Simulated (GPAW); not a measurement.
Crystal: WS2 (Tungstenite).

```
CELL_PARAMETERS angstrom
3.18000 0.00000 0.00000
-1.59000 2.75396 0.00000
0.00000 0.00000 12.50000
ATOMIC_POSITIONS crystal
W 0.66667 0.33333 0.75000
W 0.33333 0.66667 0.25000
S 0.66667 0.33333 0.37500
S 0.33333 0.66667 0.87500
S 0.66667 0.33333 0.12500
S 0.33333 0.66667 0.62500
```

```yaml
Program: GPAW 26.7.0
Task: relaxation of cell and atoms
Functional: PBE
Dispersion: D3(op)
Potentials_or_basis: GPAW PAW data sets (gpaw-data 1.2.1)
Cutoff: 600 eV
Basis: pw
k_mesh: 5 × 5 × 2
Occupations: fermi-dirac, width 0.05 eV
Spin: no spin polarisation
```

At the start: pressure -0.3 GPa; volume 18.24 Å³/atom.

How do energy, volume and symmetry change on relaxing?

Over 13 steps the energy falls by 2.9 meV/atom and the volume is 17.68 Å³/atom (-3.1 %); space group P6_3/mmc (No. 194, to 0.05 Å).

Step by step:
```
step  energy change (eV)  largest force (eV/Å)  pressure (GPa)  volume (Å³)
   1              0.0000                0.2089           -0.32       109.47
   2             -0.0024                0.1474           -0.59       109.44
   3             -0.0060                0.0133           -1.20       109.24
   4             -0.0070                0.0360           -1.20       109.07
   5             -0.0100                0.0651           -0.71       108.17
   6             -0.0109                0.0287           -0.23       107.72
   7             -0.0114                0.0166            0.11       107.50
   8             -0.0118                0.0454            0.28       107.39
   9             -0.0128                0.0905            0.52       107.14
  10             -0.0143                0.1233            0.69       106.71
  11             -0.0161                0.1075            0.60       106.19
  12             -0.0171                0.0481            0.26       106.02
  13             -0.0173                0.0058            0.02       106.08
```

Final structure:
```xyz
6
Lattice="3.1669 0.0000 0.0000 -1.5834 2.7426 0.0000 0.0000 0.0000 12.2135" Properties=species:S:1:pos:R:3 pbc="T T T"
W     1.5834    0.9142    9.1601
W     0.0000    1.8284    3.0534
S     1.5834    0.9142    4.6273
S     0.0000    1.8284   10.7341
S     1.5834    0.9142    1.4794
S     0.0000    1.8284    7.5862
```

Caveat: the k mesh is coarse (spacing up to 0.46 Å⁻¹), so the values aren't converged; the real-space grid changes only in steps as the cell moves.

Time and hardware: the GPAW run behind this (6 atoms in its input) took 7.5 min of wall time on one thread of Arm Neoverse V1. The host was shared with other jobs, which can slow a run.
